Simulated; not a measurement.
Runs of the unnamed code on KI. It takes space group Fm-3m (No. 225, cubic). The conventional cell has a = 7.066 Å, b = 7.066 Å, c = 7.066 Å, α = 90.00°, β = 90.00°, γ = 90.00°. I (site symmetry m-3m) has 6 K at 3.53 Å as nearest neighbours. Around K (site symmetry m-3m) lie 6 I at 3.53 Å.

```tsv
task	level	potentials or basis	cell	k mesh	cutoff (eV)	smearing	basis error allowed	gap on the mesh (eV)	pressure (GPa)	V0 of scaled cells (Å³/atom)	B0 (GPa)
equation of state	r2SCAN	all-electron LAPW, scalar-relativistic	as given	7 × 7 × 7	-	fermi-dirac 0.05 eV	0.001 eV/atom	-	-	(c)	12
equation of state	PBE	all-electron LAPW, scalar-relativistic	as given	7 × 7 × 7	-	fermi-dirac 0.05 eV	0.0005 eV/atom	-	-	46.31	11
equation of state	PBEsol	all-electron LAPW, scalar-relativistic	as given	7 × 7 × 7	-	fermi-dirac 0.05 eV	0.001 eV/atom	-	-	43.00	12
single point	PBE0	all-electron PAW datasets made for the crystal	as given	6 × 6 × 6	290	fermi-dirac 0.05 eV	-	5.65	-	-	-
band structure	r2SCAN	all-electron LAPW, scalar-relativistic	as given	7 × 7 × 7	116	fermi-dirac 0.05 eV	0.001 eV/atom	4.61	0.1	-	-
single point	PBE	all-electron LAPW, scalar-relativistic	the cell as VASP's run set it	7 × 7 × 7	116	gaussian 0.1 eV	0.001 eV/atom	3.97	0.6	-	-
single point	PBE	all-electron PAW datasets made for the crystal	as given	6 × 6 × 6	200	fermi-dirac 0.05 eV	-	3.97	0.6	-	-
band structure	PBEsol	all-electron LAPW, scalar-relativistic	as given	7 × 7 × 7	116	fermi-dirac 0.05 eV	0.001 eV/atom	(a)	(b)	-	-
```

Alike in all rows: no spin polarisation.

Task: Estimate the missing entries.

Result: (a) 3.82; (b) -0.3; (c) 44.58.

Caveats: spin-orbit coupling is left out, which moves the levels of the heavy elements (some runs); an odd mesh through Γ misses points on the zone boundary, where band edges often lie (some runs).

A k mesh can miss the band edges, and the runs leave out spin-orbit coupling on I.

Not every run made on this cell is shown here.

Wall-clock times with 2 atoms in the input: PBE single point (2 runs), 3.5 to 3.8 s each; PBEsol band structure, 9 s; r2SCAN band structure, 10 s; PBEsol equation of state, 18 s; r2SCAN equation of state, 25 s; PBE equation of state, 31 s; PBE0 single point, 2.6 min. They ran on one thread of various Arm Neoverse and Intel Xeon processors. Launch command of the longest: `dft run input.yaml --threads 1 --pin off --max-ram 3072MiB --backend cpu --events-out ev --progress --plain --runs-dir out`. Each time covers all that its run computed. The hosts were shared with other jobs. The unnamed code was a development build.
